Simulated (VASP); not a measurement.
## SnS2: band structure with rSCAN

The system is SnS2.

```
CELL_PARAMETERS angstrom
3.67585 0.00000 0.00000
-1.83792 3.18338 0.00000
0.00000 0.00000 12.33895
ATOMIC_POSITIONS crystal
Sn 0.66667 0.33333 0.12501
Sn 0.33333 0.66667 0.62501
S 0.00000 0.00000 0.50659
S 0.00000 0.00000 0.00659
S 0.33333 0.66667 0.24340
S 0.66667 0.33333 0.74340
```

Measurements of this composition are mostly on another form, of space group No. 164.

- Program: VASP 6.6.1
- Task: band structure
- Functional: rSCAN
- Potentials or basis: VASP PAW PBE potentials, release 64 (Sn, S)
- Cutoff: 500 eV
- k mesh: 8 × 8 × 3
- Occupations: gaussian, width 0.05 eV
- Spin: no spin polarisation
- Further INCAR settings: ALGO = Normal; EDIFF = 1e-06

The pressure is -0.5 GPa. The largest force is 0.082 eV/Å. The band gap on the k mesh is 1.71 eV, indirect (least direct gap 1.94 eV). The band gap along the path is 1.70 eV, indirect (least direct gap 1.94 eV).

Forces on the atoms (eV/Å):
```
Sn   0.000  0.000  0.000
Sn   0.000  0.000  0.000
S    0.000  0.000  0.082
S    0.000  0.000  0.082
S    0.000  0.000 -0.082
S    0.000  0.000 -0.082
```

Stress tensor (GPa, compression positive):
```
-0.63  0.00  0.00
 0.00 -0.63  0.00
 0.00  0.00 -0.37
```

Levels at the corners of the path, in eV from the valence-band top:
```csv
point,band 13,band 14,band 15,band 16,band 17,band 18,band 19,band 20
Γ,-0.24,-0.17,-0.17,-0.06,2.43,3.36,4.23,4.32
M,-0.72,-0.43,-0.31,-0.23,1.70,2.00,5.12,5.37
M,-0.72,-0.43,-0.31,-0.23,1.70,2.00,5.12,5.37
K,-1.03,-0.72,-0.72,-0.34,3.06,3.06,6.19,6.59
K,-1.03,-0.72,-0.72,-0.34,3.06,3.06,6.19,6.59
Γ,-0.24,-0.17,-0.17,-0.06,2.43,3.36,4.23,4.32
Γ,-0.24,-0.17,-0.17,-0.06,2.43,3.36,4.23,4.32
A,-0.20,-0.20,-0.20,-0.20,2.97,2.97,4.27,4.27
A,-0.20,-0.20,-0.20,-0.20,2.97,2.97,4.27,4.27
L,-0.59,-0.59,-0.33,-0.33,1.91,1.91,5.20,5.20
L,-0.59,-0.59,-0.33,-0.33,1.91,1.91,5.20,5.20
H,-0.68,-0.68,-0.68,-0.68,3.00,3.00,6.71,6.77
H,-0.68,-0.68,-0.68,-0.68,3.00,3.00,6.72,6.73
A,-0.20,-0.20,-0.20,-0.20,2.97,2.97,4.27,4.27
L,-0.59,-0.59,-0.33,-0.33,1.91,1.91,5.20,5.20
M,-0.72,-0.43,-0.31,-0.23,1.70,2.00,5.12,5.37
K,-1.03,-0.72,-0.72,-0.34,3.06,3.06,6.18,6.59
H,-0.68,-0.68,-0.68,-0.68,3.00,3.00,6.71,6.76
```

Run time: 9 min on 1 thread of Intel(R) Xeon(R) Platinum 8375C CPU @ 2.90GHz (Ice Lake), with other jobs on the host, peak memory 0.32 GiB.

Caveat: the PAW data sets were made with another functional, which shifts forces and pressure a little; spin-orbit coupling is left out, which moves the levels of the heavy elements.
